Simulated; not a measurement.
MoS2 (P-6m2) from a database structure, relaxed with r2SCAN+rVV10. Space group P-6m2 (No. 187), hexagonal; conventional cell a = 3.171 Å, c = 6.810 Å, 19.77 Å³ an atom. Around Mo lie 6 S at 2.40 Å; around S lie 3 Mo at 2.40 Å.

```
Mo S
1.0
     3.17096    0.00000    0.00000
    -1.58548    2.74613    0.00000
     0.00000    0.00000    6.81004
Mo S
1 2
Direct
  0.00000 0.00000 0.00000
  0.33333 0.66667 0.22853
  0.33333 0.66667 0.77147
```

3 runs of a PAW code on this cell differ in the functional (and in the settings that go with it). Levels are in eV from each run's valence top; v1 is the last filled band, c1 the first empty one.

Run A, mean stress +1.0 GPa (compression positive):

| point | v5 | v3 | v1 | c1 | c2 | c3 |
| --- | --- | --- | --- | --- | --- | --- |
| Γ | -3.23 | -2.06 | -0.78 | 2.56 | 2.56 | 2.75 |
| M | -4.88 | -2.12 | -1.25 | 1.97 | 2.42 | 4.04 |
| K | -4.74 | -3.40 | -0.49 | 1.34 | 3.06 | 3.16 |
| A | -3.22 | -2.07 | 0.00 | 2.51 | 2.51 | 2.82 |

Run B, mean stress -4.6 GPa (compression positive):

| point | v5 | v3 | v1 | c1 | c2 | c3 |
| --- | --- | --- | --- | --- | --- | --- |
| Γ | -3.07 | -1.93 | -0.82 | 2.39 | 2.39 | 2.61 |
| M | -4.67 | -1.95 | -1.22 | 1.84 | 2.27 | 3.71 |
| K | -4.58 | -3.24 | -0.49 | 1.24 | 2.84 | 2.95 |
| A | -3.06 | -1.94 | 0.00 | 2.34 | 2.34 | 2.68 |

Run C, mean stress -2.3 GPa (compression positive):

| point | v5 | v3 | v1 | c1 | c2 | c3 |
| --- | --- | --- | --- | --- | --- | --- |
| Γ | -3.51 | -2.12 | -0.84 | 3.86 | 3.86 | 4.08 |
| M | -5.35 | -2.33 | -1.38 | 3.23 | 3.74 | 5.39 |
| K | -5.12 | -3.69 | -0.43 | 2.43 | 4.44 | 4.51 |
| A | -3.51 | -2.13 | 0.00 | 3.82 | 3.82 | 4.14 |

Q: Match the runs to LDA, r2SCAN, PBE0.

A: A is r2SCAN, B is LDA, C is PBE0. In order of the gap: LDA 1.23, r2SCAN 1.34, PBE0 2.43 eV.

No spin polarisation and no zero-point or thermal motion.

Spin-orbit coupling is left out.

The program warns that its thresholds are loose for a hybrid's stress.

The meshes of the hybrids are coarse, so their gaps aren't converged to the digits shown.

Timing: 6 timed runs behind this (inputs of 3 atoms) needed 3.6 s to 2.3 min of wall time each (median 33 s), on 2 threads of Arm Neoverse V1. For example: LDA single point, 3.6 s; PBE band structure, 5.6 s; r2SCAN single point, 9.7 s; r2SCAN+rVV10 relaxation, 57 s; PBE0 single point, 59 s. Launch command: `dft run input.yaml --threads 2 --pin off --max-ram 2211MiB --backend cpu --events-out ev --progress --plain --runs-dir out`. This isn't a like-for-like benchmark. The hosts were shared with other jobs. The program was a development build.
